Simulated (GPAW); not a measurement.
# Pt (Im-3m) in GPAW: further runs

The runs below take Pt through relaxation of cell and atoms, with PBEsol.

Program: GPAW 26.7.0. These are calculated values, not measurements. Logs are shortened: lines on timing, memory, paths and dates and some standing lists are left out, and cuts for length are marked. The log counts tension as positive stress, the text compression.

## (1) The structure

It takes space group Im-3m (No. 229, cubic). Conventional cell: a = 3.168 Å, b = 3.168 Å, c = 3.168 Å, α = 90.00°, β = 90.00°, γ = 90.00°. Pt (site symmetry m-3m) is surrounded by 8 Pt at 2.74 Å.

This isn't the form of Pt at room conditions, which is fcc.

## (2) Relaxation of cell and atoms, PBEsol, target pressure 2 GPa, at which the enthalpy is minimised

run.py reads:

```python
from ase import Atoms
from ase.filters import FrechetCellFilter
from ase.io import write
from ase.optimize import BFGS
from ase.units import GPa
from gpaw import GPAW, PW, setup_paths

setup_paths.insert(0, '.')

atoms = Atoms(['Pt'],
              cell=[[-1.58422, 1.58422, 1.58422],
                    [1.58422, -1.58422, 1.58422],
                    [1.58422, 1.58422, -1.58422]],
              scaled_positions=[[0.0, 0.0, 0.0]],
              pbc=True)

calc = GPAW(mode=PW(600),
            xc='PBEsol',
            kpts={'size': (12, 12, 12), 'gamma': True},
            occupations={'name': 'fermi-dirac', 'width': 0.05},
            nbands=17,
            convergence={'density': 1e-05, 'forces': 0.0001},
            maxiter=150,
            txt='gpaw.txt')
atoms.calc = calc
opt = BFGS(FrechetCellFilter(atoms, scalar_pressure=2 * GPa), trajectory='relax.traj', logfile='-')
done = opt.run(fmax=0.02, steps=60)
calc.write('gs.gpw')
write('result.traj', atoms)
print('Converged:', done)
print('Cell:', atoms.cell.cellpar().round(4))
print('Volume:', round(atoms.get_volume(), 4))
print(atoms.get_scaled_positions().round(5))
```

Potentials or basis: PAW data sets generated in the run's folder for this functional, pw.

Command:

```sh
> gpaw-setup -f PBEsol Pt
> OMP_NUM_THREADS=1 python run.py
```

gpaw.txt:

```text
__  _  _
 | _ |_)|_||  |
 |__||  | ||/\| - 26.7.0

Input parameters:
  mode=PW(ecut=600.0),
  convergence={'density': 1e-05, 'forces': 0.0001},
  kpts=MonkhorstPack(size=(12, 12, 12), gamma=True),
  maxiter=150,
  nbands=17,
  occupations=Occupations(name='fermi-dirac', width=0.05),
  xc=XC(name='PBEsol')

Diagonalizing LCAO Hamiltonian
Converting LCAO to pw mode

       Pt

Atoms  # Å, Bohr magnetons
|   | symbol |        x |        y |        z |    initial magnetic moments |
|---|--------|----------|----------|----------|-----------------------------|
| 0 |     Pt | 0.000000 | 0.000000 | 0.000000 | ( 0.0000,  0.0000,  0.0000) |

Unit cell  # Å
| periodic |         x |         y |         z |  lengths |     angles |
|----------|-----------|-----------|-----------|----------|------------|
|      yes | -1.584220 |  1.584220 |  1.584220 | 2.743950 | 109.471221 |
|      yes |  1.584220 | -1.584220 |  1.584220 | 2.743950 | 109.471221 |
|      yes |  1.584220 |  1.584220 | -1.584220 | 2.743950 | 109.471221 |
[... 163 lines left out ...]
SCF iterations
|iter     | |      energy | eigst |  dens |force |
|---------|-|-------------|-------|-------|------|
|iter:   1| |   -7.644550 | +0.03 |       |      |
|iter:   2| |   -7.548308 | -2.97 | -1.18 |      |
|iter:   3| |   -7.184788 | -2.24 | -1.23 |      |
|iter:   4| |   -7.182126 | -3.84 | -2.26 |      |
|iter:   5| |   -7.181537c| -3.61 | -2.50 |      |
|iter:   6| |   -7.181556c| -5.88 | -3.61 |      |
|iter:   7| |   -7.181562c| -6.13 | -3.81 |      |
|iter:   8| |   -7.181562c| -7.48c| -4.93 |      |
|iter:   9| |   -7.181563c| -8.00c| -5.41c|      |
|iter:  10| |   -7.181563c| -8.76c| -6.44c|-23.42c|

Converged in 10 steps
Energy contributions relative to reference atoms: (reference = -500235.591001)
[... 37 lines left out ...]
No gap
No difference between direct/indirect transitions

Stress tensor  # eV/Ang^3
|         x |         y |        z |
|-----------|-----------|----------|
|  0.071614 | -0.000000 | 0.000000 |
| -0.000000 |  0.071614 | 0.000000 |
|  0.000000 |  0.000000 | 0.071614 |

Forces  # eV/Ang
|       x |        y |       z |
|---------|----------|---------|
| 0.00000 | -0.00000 | 0.00000 |  # Pt   0

Interpolating wave functions to new cell

       Pt

Atoms  # Å, Bohr magnetons
|   | symbol |        x |         y |        z |    initial magnetic moments |
|---|--------|----------|-----------|----------|-----------------------------|
| 0 |     Pt | 0.000000 | -0.000000 | 0.000000 | ( 0.0000,  0.0000,  0.0000) |

Unit cell  # Å
| periodic |         x |         y |         z |  lengths |     angles |
|----------|-----------|-----------|-----------|----------|------------|
|      yes | -1.554238 |  1.554238 |  1.554238 | 2.692019 | 109.471221 |
|      yes |  1.554238 | -1.554238 |  1.554238 | 2.692019 | 109.471221 |
|      yes |  1.554238 |  1.554238 | -1.554238 | 2.692019 | 109.471221 |
[... 215 lines left out ...]
No gap
No difference between direct/indirect transitions

Stress tensor  # eV/Ang^3
|         x |         y |         z |
|-----------|-----------|-----------|
| -0.017205 | -0.000000 | -0.000000 |
| -0.000000 | -0.017205 |  0.000000 |
| -0.000000 |  0.000000 | -0.017205 |

Forces  # eV/Ang
|       x |        y |       z |
|---------|----------|---------|
| 0.00000 | -0.00000 | 0.00000 |  # Pt   0

Interpolating wave functions to new cell

       Pt

Atoms  # Å, Bohr magnetons
|   | symbol |        x |        y |         z |    initial magnetic moments |
|---|--------|----------|----------|-----------|-----------------------------|
| 0 |     Pt | 0.000000 | 0.000000 | -0.000000 | ( 0.0000,  0.0000,  0.0000) |

Unit cell  # Å
| periodic |         x |         y |         z |  lengths |     angles |
|----------|-----------|-----------|-----------|----------|------------|
|      yes | -1.555734 |  1.555734 |  1.555734 | 2.694610 | 109.471221 |
|      yes |  1.555734 | -1.555734 |  1.555734 | 2.694610 | 109.471221 |
|      yes |  1.555734 |  1.555734 | -1.555734 | 2.694610 | 109.471221 |
[... 163 lines left out ...]
SCF iterations
|iter     | |      energy | eigst |  dens |force |
|---------|-|-------------|-------|-------|------|
|iter:   1| |   -7.209209 | -3.39 |       |      |
|iter:   2| |   -7.209134 | -6.67 | -2.73 |      |
|iter:   3| |   -7.208881c| -5.43 | -2.79 |      |
|iter:   4| |   -7.208891c| -6.59 | -3.64 |      |
|iter:   5| |   -7.208896c| -6.37 | -3.95 |      |
|iter:   6| |   -7.208896c| -7.91c| -4.95 |      |
|iter:   7| |   -7.208896c| -8.13c| -5.25c|      |
|iter:   8| |   -7.208896c| -8.85c| -6.84c|-24.52c|

Converged in 8 steps
Energy contributions relative to reference atoms: (reference = -500235.591001)
[... 37 lines left out ...]
No gap
No difference between direct/indirect transitions

Stress tensor  # eV/Ang^3
|         x |         y |         z |
|-----------|-----------|-----------|
| -0.012047 | -0.000000 |  0.000000 |
| -0.000000 | -0.012047 | -0.000000 |
|  0.000000 | -0.000000 | -0.012047 |

Forces  # eV/Ang
|       x |       y |       z |
|---------|---------|---------|
| 0.00000 | 0.00000 | 0.00000 |  # Pt   0

# Writing to gs.gpw (mode='')
```

Wall time 29 s (1 thread of Arm Neoverse V2, shared host); peak memory 0.17 GiB.

What came out:

```yaml
Free_energy: -7.2117 eV
Relaxed_volume: 15.06 Å³/atom
Relaxed_cell: a = 2.695 Å, b = 2.695 Å, c = 2.695 Å, α = 109.47°, β = 109.47°, γ = 109.47°
Space_group_after_relaxing_to_0.05_Å: Im-3m (No. 229)
Energy_change_on_relaxing_the_enthalpy_is_what_falls: -27.3 meV/atom
Ionic_steps: 3
Pressure_after_relaxing: 1.9 GPa
Band_gap_on_the_k_mesh: none (metal or under the smearing width)
```

The path:
```tsv
step	energy change (eV)	largest force (eV/Å)	pressure (GPa)	volume (Å³)
1	0.0000	0.0000	-11.47	15.90
2	-0.0267	0.0000	2.76	15.02
3	-0.0273	0.0000	1.93	15.06
```

Final structure:
```xyz
1
Lattice="-1.5557 1.5557 1.5557 1.5557 -1.5557 1.5557 1.5557 1.5557 -1.5557" Properties=species:S:1:pos:R:3 pbc="T T T"
Pt    0.0000    0.0000    0.0000
```

Caveat: the real-space grid changes only in steps as the cell moves. Spin-orbit coupling is left out, which matters for the levels of Pt.

## (3) Relaxation of cell and atoms, PBEsol, target pressure 5 GPa, at which the enthalpy is minimised

run.py: that of step 2 with these lines changed.

```diff
@@ -25,3 +25,3 @@
 atoms.calc = calc
-opt = BFGS(FrechetCellFilter(atoms, scalar_pressure=2 * GPa), trajectory='relax.traj', logfile='-')
+opt = BFGS(FrechetCellFilter(atoms, scalar_pressure=5 * GPa), trajectory='relax.traj', logfile='-')
 done = opt.run(fmax=0.02, steps=60)
```

Potentials or basis: PAW data sets generated in the run's folder for this functional, pw.

Command:

```sh
> gpaw-setup -f PBEsol Pt
> OMP_NUM_THREADS=1 python run.py
```

gpaw.txt:

```text
__  _  _
 | _ |_)|_||  |
 |__||  | ||/\| - 26.7.0

Input parameters:
  mode=PW(ecut=600.0),
  convergence={'density': 1e-05, 'forces': 0.0001},
  kpts=MonkhorstPack(size=(12, 12, 12), gamma=True),
  maxiter=150,
  nbands=17,
  occupations=Occupations(name='fermi-dirac', width=0.05),
  xc=XC(name='PBEsol')

Diagonalizing LCAO Hamiltonian
Converting LCAO to pw mode

       Pt

Atoms  # Å, Bohr magnetons
|   | symbol |        x |        y |        z |    initial magnetic moments |
|---|--------|----------|----------|----------|-----------------------------|
| 0 |     Pt | 0.000000 | 0.000000 | 0.000000 | ( 0.0000,  0.0000,  0.0000) |

Unit cell  # Å
| periodic |         x |         y |         z |  lengths |     angles |
|----------|-----------|-----------|-----------|----------|------------|
|      yes | -1.584220 |  1.584220 |  1.584220 | 2.743950 | 109.471221 |
|      yes |  1.584220 | -1.584220 |  1.584220 | 2.743950 | 109.471221 |
|      yes |  1.584220 |  1.584220 | -1.584220 | 2.743950 | 109.471221 |

Number of symmetries: 48
Symmetry operations  # r_c * U_cc + t_c -> r_c
|    | kind |            matrix            |
|----|------|------------------------------|
|  0 |  σ   |  1, 1, 1,  0, 0,-1,  0,-1, 0 |
|  1 |  C4  |  1, 1, 1,  0, 0,-1, -1, 0, 0 |
|  2 |  C2  |  1, 1, 1,  0,-1, 0,  0, 0,-1 |
|  3 |  S6  |  1, 1, 1,  0,-1, 0, -1, 0, 0 |
|  4 |  S6  |  1, 1, 1, -1, 0, 0,  0, 0,-1 |
|  5 |  C4  |  1, 1, 1, -1, 0, 0,  0,-1, 0 |
|  6 |  E   |  1, 0, 0,  0, 1, 0,  0, 0, 1 |
|  7 |  σ   |  1, 0, 0,  0, 1, 0, -1,-1,-1 |
|  8 |  σ   |  1, 0, 0,  0, 0, 1,  0, 1, 0 |
[... 189 lines left out ...]
|          5 |         7.306 |     2.000 |
[... 9 lines left out ...]
|         15 |        38.693 |     0.000 |
|         16 |        38.693 |     0.000 |

No gap
No difference between direct/indirect transitions

Stress tensor  # eV/Ang^3
|         x |         y |        z |
|-----------|-----------|----------|
|  0.071614 | -0.000000 | 0.000000 |
| -0.000000 |  0.071614 | 0.000000 |
|  0.000000 |  0.000000 | 0.071614 |

Forces  # eV/Ang
|       x |        y |       z |
|---------|----------|---------|
| 0.00000 | -0.00000 | 0.00000 |  # Pt   0

Interpolating wave functions to new cell

       Pt

Atoms  # Å, Bohr magnetons
|   | symbol |        x |         y |        z |    initial magnetic moments |
|---|--------|----------|-----------|----------|-----------------------------|
| 0 |     Pt | 0.000000 | -0.000000 | 0.000000 | ( 0.0000,  0.0000,  0.0000) |

Unit cell  # Å
| periodic |         x |         y |         z |  lengths |     angles |
|----------|-----------|-----------|-----------|----------|------------|
|      yes | -1.547640 |  1.547640 |  1.547640 | 2.680591 | 109.471221 |
|      yes |  1.547640 | -1.547640 |  1.547640 | 2.680591 | 109.471221 |
|      yes |  1.547640 |  1.547640 | -1.547640 | 2.680591 | 109.471221 |

Number of symmetries: 48
Symmetry operations  # r_c * U_cc + t_c -> r_c
|    | kind |            matrix            |
|----|------|------------------------------|
|  0 |  σ   |  1, 1, 1,  0, 0,-1,  0,-1, 0 |
|  1 |  C4  |  1, 1, 1,  0, 0,-1, -1, 0, 0 |
|  2 |  C2  |  1, 1, 1,  0,-1, 0,  0, 0,-1 |
|  3 |  S6  |  1, 1, 1,  0,-1, 0, -1, 0, 0 |
|  4 |  S6  |  1, 1, 1, -1, 0, 0,  0, 0,-1 |
|  5 |  C4  |  1, 1, 1, -1, 0, 0,  0,-1, 0 |
|  6 |  E   |  1, 0, 0,  0, 1, 0,  0, 0, 1 |
|  7 |  σ   |  1, 0, 0,  0, 1, 0, -1,-1,-1 |
|  8 |  σ   |  1, 0, 0,  0, 0, 1,  0, 1, 0 |
[... 188 lines left out ...]
|          5 |         8.254 |     2.000 |
[... 9 lines left out ...]
|         15 |        41.606 |     0.000 |
|         16 |        41.606 |     0.000 |

No gap
No difference between direct/indirect transitions

Stress tensor  # eV/Ang^3
|         x |         y |         z |
|-----------|-----------|-----------|
| -0.040954 | -0.000000 | -0.000000 |
| -0.000000 | -0.040954 |  0.000000 |
| -0.000000 |  0.000000 | -0.040954 |

Forces  # eV/Ang
|        x |       y |       z |
|----------|---------|---------|
| -0.00000 | 0.00000 | 0.00000 |  # Pt   0

Interpolating wave functions to new cell

       Pt

Atoms  # Å, Bohr magnetons
|   | symbol |        x |         y |        z |    initial magnetic moments |
|---|--------|----------|-----------|----------|-----------------------------|
| 0 |     Pt | 0.000000 | -0.000000 | 0.000000 | ( 0.0000,  0.0000,  0.0000) |

Unit cell  # Å
| periodic |         x |         y |         z |  lengths |     angles |
|----------|-----------|-----------|-----------|----------|------------|
|      yes | -1.550578 |  1.550578 |  1.550578 | 2.685680 | 109.471221 |
|      yes |  1.550578 | -1.550578 |  1.550578 | 2.685680 | 109.471221 |
|      yes |  1.550578 |  1.550578 | -1.550578 | 2.685680 | 109.471221 |

Number of symmetries: 48
Symmetry operations  # r_c * U_cc + t_c -> r_c
|    | kind |            matrix            |
|----|------|------------------------------|
|  0 |  σ   |  1, 1, 1,  0, 0,-1,  0,-1, 0 |
|  1 |  C4  |  1, 1, 1,  0, 0,-1, -1, 0, 0 |
|  2 |  C2  |  1, 1, 1,  0,-1, 0,  0, 0,-1 |
|  3 |  S6  |  1, 1, 1,  0,-1, 0, -1, 0, 0 |
|  4 |  S6  |  1, 1, 1, -1, 0, 0,  0, 0,-1 |
|  5 |  C4  |  1, 1, 1, -1, 0, 0,  0,-1, 0 |
|  6 |  E   |  1, 0, 0,  0, 1, 0,  0, 0, 1 |
|  7 |  σ   |  1, 0, 0,  0, 1, 0, -1,-1,-1 |
|  8 |  σ   |  1, 0, 0,  0, 0, 1,  0, 1, 0 |
[... 188 lines left out ...]
|          5 |         8.175 |     2.000 |
[... 9 lines left out ...]
|         15 |        41.363 |     0.000 |
|         16 |        41.363 |     0.000 |

No gap
No difference between direct/indirect transitions

Stress tensor  # eV/Ang^3
|         x |         y |         z |
|-----------|-----------|-----------|
| -0.030170 |  0.000000 | -0.000000 |
|  0.000000 | -0.030170 |  0.000000 |
| -0.000000 |  0.000000 | -0.030170 |

Forces  # eV/Ang
|        x |       y |       z |
|----------|---------|---------|
| -0.00000 | 0.00000 | 0.00000 |  # Pt   0

# Writing to gs.gpw (mode='')
```

Run time: 30 s. Hardware: 1 thread of Arm Neoverse V2, shared host; peak memory 0.17 GiB.

What came out:

| Item | Value |
| --- | --- |
| Free energy | -7.2085 eV |
| Relaxed volume | 14.91 Å³/atom |
| Relaxed cell | a = 2.686 Å, b = 2.686 Å, c = 2.686 Å, α = 109.47°, β = 109.47°, γ = 109.47° |
| Space group after relaxing (to 0.05 Å) | Im-3m (No. 229) |
| Energy change on relaxing (the enthalpy is what falls) | -24.2 meV/atom |
| Ionic steps | 3 |
| Pressure after relaxing | 4.8 GPa |
| Band gap on the k mesh | none (metal or under the smearing width) |

Step by step:
```csv
step,energy change (eV),largest force (eV/Å),pressure (GPa),volume (Å³)
1,0.0000,0.0000,-11.47,15.90
2,-0.0212,0.0000,6.56,14.83
3,-0.0242,0.0000,4.83,14.91
```

Final structure:
```
CELL_PARAMETERS angstrom
-1.55058 1.55058 1.55058
1.55058 -1.55058 1.55058
1.55058 1.55058 -1.55058
ATOMIC_POSITIONS crystal
Pt 0.00000 0.00000 0.00000
```

Caveat: the real-space grid changes only in steps as the cell moves.

## (4) Relaxation of cell and atoms, PBEsol, target pressure 10 GPa, at which the enthalpy is minimised

run.py: that of step 3 with these lines changed.

```diff
@@ -25,3 +25,3 @@
 atoms.calc = calc
-opt = BFGS(FrechetCellFilter(atoms, scalar_pressure=5 * GPa), trajectory='relax.traj', logfile='-')
+opt = BFGS(FrechetCellFilter(atoms, scalar_pressure=10 * GPa), trajectory='relax.traj', logfile='-')
 done = opt.run(fmax=0.02, steps=60)
```

Command:

```sh
> gpaw-setup -f PBEsol Pt
> OMP_NUM_THREADS=1 python run.py
```

Wall time 36 s (1 thread of Arm Neoverse V2, shared host); peak memory 0.18 GiB.

The run converged. Its results:

- Free energy: -7.1972 eV
- Relaxed volume: 14.67 Å³/atom
- Relaxed cell: a = 2.671 Å, b = 2.671 Å, c = 2.671 Å, α = 109.47°, β = 109.47°, γ = 109.47°
- Space group after relaxing (to 0.05 Å): Im-3m (No. 229)
- Energy change on relaxing (the enthalpy is what falls): -13.0 meV/atom
- Ionic steps: 4
- Pressure after relaxing: 10.0 GPa
- Band gap on the k mesh: none (metal or under the smearing width)

The path:
| step | energy change (eV) | largest force (eV/Å) | pressure (GPa) | volume (Å³) |
| --- | --- | --- | --- | --- |
| 1 | 0.0000 | 0.0000 | -11.47 | 15.90 |
| 2 | -0.0018 | 0.0000 | 13.47 | 14.52 |
| 3 | -0.0141 | 0.0000 | 9.57 | 14.69 |
| 4 | -0.0130 | 0.0000 | 9.99 | 14.67 |

Final structure:
```
CELL_PARAMETERS angstrom
-1.54205 1.54205 1.54205
1.54205 -1.54205 1.54205
1.54205 1.54205 -1.54205
ATOMIC_POSITIONS crystal
Pt 0.00000 0.00000 0.00000
```

Levels at points of the mesh, in eV from the Fermi level:
```
           k point  band 6  band 7  band 8  band 9  band 10  band 11
(0.00, 0.00, 0.00)   -3.79   -3.79   -1.04   -1.04    17.64    17.64
(0.50, 0.50, 0.00)   -1.22   -0.65    0.11    1.30     7.11    13.57
(0.50, 0.50, 0.50)    0.69    0.69    0.69    8.00     8.00     8.00
```

Caveat: the real-space grid changes only in steps as the cell moves. The run has no spin-orbit coupling, so splittings on Pt are missing.

## (5) Overview

| cell | target pressure | gap on the mesh (eV) | pressure (GPa) |
| --- | --- | --- | --- |
| relaxed to 2 GPa | 2 GPa | none | 1.9 |
| relaxed to 5 GPa | 5 GPa | none | 4.8 |
| relaxed to 10 GPa | 10 GPa | none | 10.0 |

Alike in all rows: task relaxation of cell and atoms; level PBEsol; potentials or basis PAW data sets generated in the run's folder for this functional, pw; no spin polarisation; k mesh 12 × 12 × 12; cutoff (eV) 600; smearing fermi-dirac 0.05 eV.

Caveats: the real-space grid changes only in steps as the cell moves.

Total energies depend on the potentials used, so only differences within one code and one set of settings carry meaning.
